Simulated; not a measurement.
# Ni3Pt (Pm-3m): a series of runs

One crystal, Ni3Pt, is run at these levels: LDA; tasks: single point, equation of state.

Everything below comes from runs of the program. Logs are shortened: lines on timing, memory, paths and dates and some standing lists are left out, and cuts for length are marked.

### Step 1. The crystal as given

It takes space group Pm-3m (No. 221, cubic). The conventional cell has a = 3.625 Å, b = 3.625 Å, c = 3.625 Å, α = 90.00°, β = 90.00°, γ = 90.00°. Pt (site symmetry m-3m) has 12 Ni at 2.56 Å as nearest neighbours. Around Ni (site symmetry 4/mmm) lie 4 Pt at 2.56 Å and 8 Ni at 2.56 Å.

The cell comes from a database or a generator and needn't be the stable form of this composition.

### Step 2. Single point, LDA, collinear spin, ferromagnetic start, 11.19 Å³/atom (volume scaled by 0.94)

The input, input.yaml:

```yaml
crystal:
  lattice:
    - [3.5505752776, 0.0, 0.0]
    - [0.0, 3.5505752776, 0.0]
    - [0.0, 0.0, 3.5505752776]
  atoms:
    - { symbol: Pt, position: [0.0, 0.0, 0.0] }
    - { symbol: Ni, position: [0.5, 0.5, 0.0], spin: 1.0 }
    - { symbol: Ni, position: [0.0, 0.5, 0.5], spin: 1.0 }
    - { symbol: Ni, position: [0.5, 0.0, 0.5], spin: 1.0 }
kpoints:
  mp_grid: { grid: [7, 7, 7] }
scf:
  occupations: { method: fermi_dirac, width: 0.05 }
hamiltonian:
  xc: lda
  pseudopotentials: { kind: all_electron, lapw: { basis_error: 0.002 } }
magnetization:
  spin_polarized: true
output:
  forces: true
  stress: true
  eigenvalues: true
```

Potentials or basis: all-electron LAPW, scalar-relativistic.

Launch:

```
$ dft run input.yaml --threads 4 --pin off --max-ram 12288MiB --backend cpu --events-out ev --progress --plain --runs-dir out
```

What it wrote:

```text
Warning: RAYON_NUM_THREADS=4 ignored (pool sized by the plan → 4); use --threads N
LAPW: plane waves up to 8.859 Å⁻¹, error target 2.0e-3 eV per atom; small_component_spin mean_spin; Ni in spheres of 1.224 Å, 18 of its electrons in bands, Dirac shells []; Pt in spheres of 1.287 Å, 42 of its electrons in bands, Dirac shells [] (how accurate: hamiltonian.pseudopotentials.lapw.basis_error, Limitations)
Engine: dft, aarch64-unknown-linux-gnu
Pseudopotentials: kind: all_electron
Pseudopotential: Pt, LAPW, valence charge 42, lapw/all_electron/scalar/gaussian/Pt, Koelling and Harmon's equation, gaussian nucleus
Pseudopotential: Ni, LAPW, valence charge 18, lapw/all_electron/scalar/gaussian/Ni, Koelling and Harmon's equation, gaussian nucleus
Functional definition: SPW92
  exchange = slater_x
  correlation = pw_c
Crystal: 4 atoms, lattice volume = 44.761 Å³
Basis set: ecut = 298.98819311858733 eV, 515 PW (Γ), exchange–correlation at level 2
Bands: 60, of which v1, the nominal top of the filled ones, is band 48 counted from 1 (47 counted from 0)
Symmetry: 48 space group operations
Space group: Pm-3m (ITA 221), of the structure as read, at distance tolerance 3.6e-5 Å
Magnetic group: BNS 221.92 (UNI 1594), of the structure as read, at distance tolerance 3.6e-5 Å
k-points: 20 of 343
Non-local potential: Pt, projectors of the file, none
Non-local potential: Ni, projectors of the file, none
Initial density: superposition of atomic densities (chi_scale 0.1, normalization cell)
Starting moments: Σ|m| = 3 μB on 3 of 4 sites
Initial wavefunctions: plane waves of lowest kinetic energy (no species holds an atomic orbital)
Functional: x = slater, c = lda
iter 1 solved again at ethr=1.02e-2 eV; its pass at ethr=1.00e-1 eV (dr2=9.80e0 eV) is discarded
SCF iter   1: F=—  HF=-624632.076368 eV  |F-HF|=—  |Δ(HF+E_count)|=         —  Δρ=7.46e-2 (↑4.36e-2 ↓7.46e-2)  dr2=9.80e0  dr2_m=3.67e-1  M=1.151 μB ∫|m|=1.177 μB  β_m=0.30  ethr=1.02e-2  ⟨swp⟩=2.0  Hψ=15794  notcnv=0
Mixer restart at iter 1: flushing history
preconditioner: auto → Kerker (q_TF=auto, 3.098 Å⁻¹)  [metal: Δε(μ)=0.009 eV  Ē_g=11.747 eV  σ=0.050 eV  W_gap=0.04  n_scr=26 (ndim 8)  ℏωp=35.1 eV  f_vac=0.000  D(μ)=5.98/eV (n_scr^D=80)]
spin=Collinear: Kerker preconditioning applied to the charge; magnetization (m = ρ↑ − ρ↓) channel mixes plain (no charge-response kernel on spin).
iter 2 solved again at ethr=1.24e-5 eV; its pass at ethr=1.02e-2 eV (dr2=1.19e-2 eV) is discarded
SCF iter   2: F=—  HF=-624629.873516 eV  |F-HF|=—  |Δ(HF+E_count)|=    2.20e0  Δρ=1.09e-2 (↑1.09e-2 ↓8.72e-3)  dr2=1.19e-2  dr2_m=3.23e-2  M=1.982 μB ∫|m|=2.100 μB  β_m=0.29  ethr=1.24e-5  ⟨swp⟩=2.0  Hψ=12131  notcnv=0
SCF iter   3: F=—  HF=-624629.676676 eV  |F-HF|=—  |Δ(HF+E_count)|=         —  Δρ=2.09e-2 (↑9.80e-3 ↓2.09e-2)  dr2=4.10e-1  dr2_m=6.58e-2  M=1.580 μB ∫|m|=1.682 μB  β_m=0.45  ethr=1.24e-5  ⟨swp⟩=3.0  Hψ=7899  notcnv=0
the basis was enlarged: its passes take 218.2 KiB over the memory plan, 4 of 4 planned eigensolver slots
SCF iter   4: F=—  HF=-624629.790744 eV  |F-HF|=—  |Δ(HF+E_count)|=   1.14e-1  Δρ=1.19e-2 (↑7.26e-3 ↓1.19e-2)  dr2=2.27e-1  dr2_m=1.27e-2  M=1.540 μB ∫|m|=1.659 μB  β_m=0.41  ethr=1.24e-5  ⟨swp⟩=3.0  Hψ=7797  notcnv=0
SCF iter   5: F=—  HF=-624629.611236 eV  |F-HF|=—  |Δ(HF+E_count)|=   1.80e-1  Δρ=5.44e-3 (↑5.44e-3 ↓4.58e-3)  dr2=1.20e-2  dr2_m=9.04e-3  M=1.703 μB ∫|m|=1.842 μB  β_m=0.36  ethr=1.24e-5  ⟨swp⟩=3.0  Hψ=7583  notcnv=0
SCF iter   6: F=—  HF=-624629.608320 eV  |F-HF|=—  |Δ(HF+E_count)|=   2.92e-3  Δρ=4.22e-3 (↑4.22e-3 ↓3.26e-3)  dr2=1.35e-2  dr2_m=4.44e-3  M=1.725 μB ∫|m|=1.866 μB  β_m=0.34  ethr=1.24e-5  ⟨swp⟩=2.0  Hψ=6614  notcnv=0
SCF iter   7: F=—  HF=-624629.606189 eV  |F-HF|=—  |Δ(HF+E_count)|=   2.13e-3  Δρ=1.53e-3 (↑1.53e-3 ↓1.37e-3)  dr2=5.44e-3  dr2_m=2.37e-4  M=1.814 μB ∫|m|=1.969 μB  β_m=0.59  ethr=1.24e-5  ⟨swp⟩=2.0  Hψ=6570  notcnv=0
SCF iter   8: F=—  HF=-624629.606711 eV  |F-HF|=—  |Δ(HF+E_count)|=   5.22e-4  Δρ=1.88e-3 (↑1.88e-3 ↓1.65e-3)  dr2=3.17e-4  dr2_m=1.18e-3  M=1.897 μB ∫|m|=2.073 μB  β_m=0.80  ethr=5.66e-6  ⟨swp⟩=2.0  Hψ=6762  notcnv=0
SCF iter   9: F=—  HF=-624629.606276 eV  |F-HF|=—  |Δ(HF+E_count)|=   4.35e-4  Δρ=9.59e-4 (↑9.59e-4 ↓9.27e-4)  dr2=2.85e-5  dr2_m=3.51e-4  M=1.873 μB ∫|m|=2.043 μB  β_m=0.87  ethr=3.31e-7  ⟨swp⟩=2.0  Hψ=6764  notcnv=0
SCF iter  10: F=—  HF=-624629.606024 eV  |F-HF|=—  |Δ(HF+E_count)|=   2.51e-4  Δρ=3.13e-4 (↑2.13e-4 ↓3.13e-4)  dr2=7.11e-5  dr2_m=2.26e-5  M=1.855 μB ∫|m|=2.021 μB  β_m=0.75  ethr=2.97e-8  ⟨swp⟩=2.0  Hψ=6765  notcnv=0
SCF iter  11: F=—  HF=-624629.605997 eV  |F-HF|=—  |Δ(HF+E_count)|=   2.70e-5  Δρ=1.54e-4 (↑8.97e-5 ↓1.54e-4)  dr2=2.11e-5  dr2_m=2.42e-6  M=1.860 μB ∫|m|=2.026 μB  β_m=0.59  ethr=2.97e-8  ⟨swp⟩=2.0  Hψ=6762  notcnv=0
SCF iter  12: F=—  HF=-624629.605985 eV  |F-HF|=—  |Δ(HF+E_count)|=   1.24e-5  Δρ=4.81e-5 (↑3.16e-5 ↓4.81e-5)  dr2=2.47e-6  dr2_m=1.41e-7  M=1.858 μB ∫|m|=2.024 μB  β_m=0.79  ethr=2.20e-8  ⟨swp⟩=2.0  Hψ=6762  notcnv=0
SCF iter  13: F=—  HF=-624629.605984 eV  |F-HF|=—  |Δ(HF+E_count)|=   1.29e-6  Δρ=9.03e-6 (↑8.40e-6 ↓9.03e-6)  dr2=1.45e-7  dr2_m=1.28e-9  M=1.857 μB ∫|m|=2.022 μB  β_m=0.90  ethr=2.57e-9  ⟨swp⟩=2.0  Hψ=6762  notcnv=0
SCF iter  14: F=—  HF=-624629.605984 eV  |F-HF|=—  |Δ(HF+E_count)|=   6.78e-8  Δρ=1.84e-6 (↑1.84e-6 ↓1.76e-6)  dr2=9.11e-9  dr2_m=2.01e-10  M=1.857 μB ∫|m|=2.022 μB  β_m=0.94  ethr=1.51e-10  ⟨swp⟩=2.2  Hψ=6771  notcnv=0
SCF iter  15: F=-624629.605984 eV  HF=-624629.605984 eV  |F-HF|=1.21e-8  |Δ(HF+E_count)|=   2.44e-9  Δρ=1.59e-6 (↑9.69e-7 ↓1.59e-6)  dr2=4.67e-9  dr2_m=9.65e-11  M=1.857 μB ∫|m|=2.022 μB  ethr=1.06e-11 (applied; sched 9.49e-12)  ⟨swp⟩=2.0  Hψ=6762  notcnv=0
SCF 1 converged in 15 iterations: F = -624629.605984 eV  dr2 = 4.67e-9
SCF converged after 15 iterations
Magnetization: 1.8569 μB (48.9284 up, 47.0716 down)
Absolute magnetization: 2.0224 μB (∫|ρ↑−ρ↓|)
Spin contamination: 0.0109 ħ² per cell (⟨S²⟩ above its minimum at these occupations)
Per-site moments (μB) at R_I (Å): [(0.2689122792962664, 1.287060500413521), (0.5480060860654312, 1.2235753180793578), (0.5480060860654312, 1.2235753180793578), (0.5480060860654312, 1.2235753180793578)]
Free energy (F): -624629.605984 eV
Harris-Foulkes:  -624629.605984 eV  (|F-HF|=1.21e-8)
Internal energy: -624629.549031 eV  (E = F + TS)
E sigma→0 (E₀):  -624629.577507 eV
Entropy (-TS):   -0.056953 eV (-14.238 meV/atom)
Fermi energy:    22.993561 eV
--- Per-component energies (eV) ---
  E_band       = -4149.518651
  E_kinetic    = 694303.161304
  E_xc         = -14406.465795
  E_electrostatic = -1304526.244540  (all electrons and nuclei)
  E_smearing   = -0.056953  (= −TS)
  E_closure    = 0.000000  (closes the sum)
  E_atoms      = -624596.986973  (free atoms, spherical and without spin; not in F)
  Σ components = -624629.605984   (vs F -624629.605984, Δ=0.00e0)
  Basis errors (estimates in eV, not in F): energy 5.2e-4 per atom: plane waves 4.1e-4 (2.1e-4 summed), levels above the bands 2.7e-133, relativity 9.2e-9, radial functions 1.1e-4, core shells 1.0e-6; eigenvalues (radial functions only) 2.3e-6; not estimated: angular momenta, meshes, grids; target (lapw.basis_error) 2.0e-3; muffin-tin radii Ni 1.224 Å, Pt 1.287 Å
--- Forces (eV/Å), atoms counted from 1 ---
  atom   1  Pt    -0.00000000     0.00000000    -0.00000000
  atom   2  Ni     0.00000000    -0.00000000     0.00000000
  atom   3  Ni     0.00000000     0.00000000    -0.00000000
  atom   4  Ni     0.00000000    -0.00000000     0.00000000
  max |Σ_I F_I| component: 3.81e-30 eV/Å
--- Stress (GPa, compression-positive) ---
        2.655744       0.000000       0.000000
        0.000000       2.655744       0.000000
        0.000000       0.000000       2.655744
  P = ⅓ Tr σ = 2.6557 GPa (26.557 kbar)
--- Band table (eV; the first three rows and the last of 40) ---
  k-point 0 ↑: bands = ["-280.2045", "-280.2045", "-280.2045", "-280.1747", "-280.1747", "-79.7481", "-79.7165", "-79.7165", "-75.9140", "-44.4400", "-44.4187", "-44.4187", "-44.4187", "-44.4009", "-44.4009", "-44.4009", "-40.6236", "-40.6236", "-40.6236", "-40.5569", "-40.5569", "-40.5569", "-40.4701", "-40.4701", "-40.4701", "-30.0570", "-30.0570", "-30.0570", "12.9472", "16.4595", "16.4595", "17.5124", "17.5124", "17.5124", "18.2283", "20.3470", "20.3470", "20.3470", "21.6954", "21.6954", "22.3995", "22.5643", "22.5643", "22.5643", "22.8355", "22.8355", "23.2824", "23.2824", "23.2824", "25.1599", "25.1599", "25.1599", "31.8100", "33.9969", "33.9969", "35.7266", "35.7266", "35.7266", "38.4909", "38.4909"]
  k-point 1 ↑: bands = ["-280.2045", "-280.2045", "-280.2045", "-280.1747", "-280.1747", "-79.7467", "-79.7179", "-79.7165", "-75.9140", "-44.4400", "-44.4187", "-44.4187", "-44.4187", "-44.4009", "-44.4009", "-44.4009", "-40.6197", "-40.6197", "-40.6175", "-40.5580", "-40.5580", "-40.5572", "-40.4764", "-40.4727", "-40.4727", "-30.0604", "-30.0573", "-30.0573", "13.2321", "16.5946", "16.6228", "17.5965", "17.6252", "17.6252", "18.3183", "20.2349", "20.4284", "20.4284", "21.5861", "21.7347", "22.0564", "22.0564", "22.2975", "22.5645", "22.6425", "22.7241", "22.7471", "22.7471", "23.2760", "24.0437", "26.2330", "26.2330", "32.2982", "33.6390", "34.9418", "35.6715", "35.6715", "35.7350", "37.4263", "38.1311"]
  k-point 2 ↑: bands = ["-280.2045", "-280.2045", "-280.2045", "-280.1747", "-280.1747", "-79.7429", "-79.7216", "-79.7165", "-75.9141", "-44.4400", "-44.4187", "-44.4187", "-44.4186", "-44.4009", "-44.4009", "-44.4009", "-40.6095", "-40.6095", "-40.6011", "-40.5617", "-40.5617", "-40.5579", "-40.4932", "-40.4790", "-40.4790", "-30.0679", "-30.0581", "-30.0581", "14.0327", "16.9340", "16.9351", "17.8167", "17.9487", "17.9487", "18.5758", "19.9514", "20.6358", "20.6358", "20.9808", "20.9808", "21.2819", "21.8323", "21.9755", "21.9926", "22.1954", "22.1954", "22.2744", "22.5152", "22.5651", "23.2626", "28.0774", "28.0774", "32.6191", "32.9874", "34.4365", "34.4365", "35.2732", "35.7211", "38.1056", "38.9019"]
  k-point 19 ↓: bands = ["-280.1737", "-280.1737", "-280.1737", "-280.1485", "-280.1485", "-79.0597", "-79.0581", "-79.0581", "-75.7567", "-44.3936", "-44.3764", "-44.3764", "-44.3764", "-44.3619", "-44.3619", "-44.3619", "-39.9928", "-39.9918", "-39.9918", "-39.9686", "-39.8732", "-39.8732", "-39.8722", "-39.7972", "-39.7972", "-29.8850", "-29.8841", "-29.8841", "16.7345", "16.8338", "16.8338", "17.7978", "19.6355", "19.6355", "20.6658", "20.8506", "20.8506", "20.9734", "20.9734", "21.0936", "21.6635", "21.8102", "21.8102", "21.8366", "22.9800", "23.0231", "23.0231", "23.3083", "23.3083", "24.0306", "24.0306", "24.1178", "28.7868", "30.4230", "30.4230", "31.1223", "42.0062", "42.0062", "42.5434", "43.0023"]
```

It took 19 s on 4 threads of Arm Neoverse V1, shared host; peak memory 0.66 GiB.

What came out:

| Quantity | Value |
| --- | --- |
| Free energy | -624629.6060 eV |
| Pressure | 2.7 GPa |
| Band gap on the k mesh | none (metal or under the smearing width) |
| Net moment | 1.86 μB per cell |
| Absolute moment | 2.02 μB per cell |
| Site moments | Pt +0.27; Ni +0.55 μB |

### Step 3. Single point, LDA, collinear spin, ferromagnetic start, 11.43 Å³/atom (volume scaled by 0.96)

input.yaml, as its differences from that of step 2:

```diff
@@ -2,5 +2,5 @@
   lattice:
-    - [3.5505752776, 0.0, 0.0]
-    - [0.0, 3.5505752776, 0.0]
-    - [0.0, 0.0, 3.5505752776]
+    - [3.5755801527, 0.0, 0.0]
+    - [0.0, 3.5755801527, 0.0]
+    - [0.0, 0.0, 3.5755801527]
   atoms:
```

Potentials or basis: all-electron LAPW, scalar-relativistic.

Launch:

```
$ dft run input.yaml --threads 4 --pin off --max-ram 12288MiB --backend cpu --events-out ev --progress --plain --runs-dir out
```

It took 17 s on 4 threads of Arm Neoverse V1, shared host; peak memory 0.65 GiB.

The run converged. Its results:

```yaml
Free_energy: -624629.6050 eV
Pressure: -2.9 GPa
Band_gap_on_the_k_mesh: none (metal or under the smearing width)
Net_moment: 1.92 μB per cell
Absolute_moment: 2.09 μB per cell
Site_moments: Pt +0.28; Ni +0.57 μB
```

### Step 4. Single point, LDA, collinear spin, ferromagnetic start, 11.67 Å³/atom (volume scaled by 0.98)

input.yaml, as its differences from that of step 3:

```diff
@@ -2,5 +2,5 @@
   lattice:
-    - [3.5755801527, 0.0, 0.0]
-    - [0.0, 3.5755801527, 0.0]
-    - [0.0, 0.0, 3.5755801527]
+    - [3.6002401054, 0.0, 0.0]
+    - [0.0, 3.6002401054, 0.0]
+    - [0.0, 0.0, 3.6002401054]
   atoms:
```

Launch:

```
$ dft run input.yaml --threads 4 --pin off --max-ram 12288MiB --backend cpu --events-out ev --progress --plain --runs-dir out
```

Run time: 18 s. Hardware: 4 threads of Arm Neoverse V1, shared host; peak memory 0.64 GiB.

It converged, with:

| Property | Result |
| --- | --- |
| Free energy | -624629.5731 eV |
| Pressure | -7.8 GPa |
| Band gap on the k mesh | none (metal or under the smearing width) |
| Net moment | 1.96 μB per cell |
| Absolute moment | 2.15 μB per cell |
| Site moments | Pt +0.28; Ni +0.58 μB |

### Step 5. Single point, LDA, collinear spin, ferromagnetic start, 11.90 Å³/atom

input.yaml, as its differences from that of step 4:

```diff
@@ -2,5 +2,5 @@
   lattice:
-    - [3.6002401054, 0.0, 0.0]
-    - [0.0, 3.6002401054, 0.0]
-    - [0.0, 0.0, 3.6002401054]
+    - [3.62456679, 0.0, 0.0]
+    - [0.0, 3.62456679, 0.0]
+    - [0.0, 0.0, 3.62456679]
   atoms:
```

Launch:

```
$ dft run input.yaml --threads 4 --pin off --max-ram 12288MiB --backend cpu --events-out ev --progress --plain --runs-dir out
```

It took 17 s on 4 threads of Arm Neoverse V1, shared host; peak memory 0.64 GiB.

Results (log left out):

- Free energy: -624629.5139 eV
- Pressure: -12.1 GPa
- Band gap on the k mesh: none (metal or under the smearing width)
- Net moment: 1.99 μB per cell
- Absolute moment: 2.19 μB per cell
- Site moments: Pt +0.28; Ni +0.59 μB

### Step 6. Single point, LDA, collinear spin, ferromagnetic start, 12.14 Å³/atom (volume scaled by 1.02)

input.yaml, as its differences from that of step 5:

```diff
@@ -2,5 +2,5 @@
   lattice:
-    - [3.62456679, 0.0, 0.0]
-    - [0.0, 3.62456679, 0.0]
-    - [0.0, 0.0, 3.62456679]
+    - [3.6485712431, 0.0, 0.0]
+    - [0.0, 3.6485712431, 0.0]
+    - [0.0, 0.0, 3.6485712431]
   atoms:
```

Potentials or basis: all-electron LAPW, scalar-relativistic.

Launch:

```
$ dft run input.yaml --threads 4 --pin off --max-ram 12288MiB --backend cpu --events-out ev --progress --plain --runs-dir out
```

Run time: 16 s. Hardware: 4 threads of Arm Neoverse V1, shared host; peak memory 0.64 GiB.

The run converged. Its results:

```yaml
Free_energy: -624629.4305 eV
Pressure: -15.9 GPa
Band_gap_on_the_k_mesh: none (metal or under the smearing width)
Net_moment: 2.03 μB per cell
Absolute_moment: 2.23 μB per cell
Site_moments: Pt +0.28; Ni +0.60 μB
```

### Step 7. Single point, LDA, collinear spin, ferromagnetic start, 12.38 Å³/atom (volume scaled by 1.04)

input.yaml, as its differences from that of step 6:

```diff
@@ -2,5 +2,5 @@
   lattice:
-    - [3.6485712431, 0.0, 0.0]
-    - [0.0, 3.6485712431, 0.0]
-    - [0.0, 0.0, 3.6485712431]
+    - [3.6722639281, 0.0, 0.0]
+    - [0.0, 3.6722639281, 0.0]
+    - [0.0, 0.0, 3.6722639281]
   atoms:
```

Launch:

```
$ dft run input.yaml --threads 4 --pin off --max-ram 12288MiB --backend cpu --events-out ev --progress --plain --runs-dir out
```

It took 16 s on 4 threads of Arm Neoverse V1, shared host; peak memory 0.64 GiB.

The run converged. Its results:

| Property | Result |
| --- | --- |
| Free energy | -624629.3259 eV |
| Pressure | -19.2 GPa |
| Band gap on the k mesh | none (metal or under the smearing width) |
| Net moment | 2.06 μB per cell |
| Absolute moment | 2.27 μB per cell |
| Site moments | Pt +0.28; Ni +0.62 μB |

### Step 8. Single point, LDA, collinear spin, ferromagnetic start, 12.62 Å³/atom (volume scaled by 1.06)

input.yaml, as its differences from that of step 7:

```diff
@@ -2,5 +2,5 @@
   lattice:
-    - [3.6722639281, 0.0, 0.0]
-    - [0.0, 3.6722639281, 0.0]
-    - [0.0, 0.0, 3.6722639281]
+    - [3.6956547748, 0.0, 0.0]
+    - [0.0, 3.6956547748, 0.0]
+    - [0.0, 0.0, 3.6956547748]
   atoms:
```

Launch:

```
$ dft run input.yaml --threads 4 --pin off --max-ram 12288MiB --backend cpu --events-out ev --progress --plain --runs-dir out
```

Wall time 16 s (4 threads of Arm Neoverse V1, shared host); peak memory 0.64 GiB.

Results (log left out):

```yaml
Free_energy: -624629.2028 eV
Pressure: -22.1 GPa
Band_gap_on_the_k_mesh: none (metal or under the smearing width)
Net_moment: 2.10 μB per cell
Absolute_moment: 2.32 μB per cell
Site_moments: Pt +0.29; Ni +0.63 μB
```

### Step 9. Equation of state, LDA, collinear spin, ferromagnetic start

Potentials or basis: all-electron LAPW, scalar-relativistic.

No new run: the results of the series are fitted here.

What came out:

| Item | Value |
| --- | --- |
| Equilibrium volume | 11.30 Å³/atom |
| Bulk modulus | 264 GPa |
| Pressure derivative of the bulk modulus | 5.0 |

Energy against volume, from the lowest point:
```tsv
volume (Å³/atom)	energy (meV/atom)
11.190	0.00
11.428	0.25
11.666	8.22
11.904	23.03
12.143	43.87
12.381	70.01
12.619	100.79
```
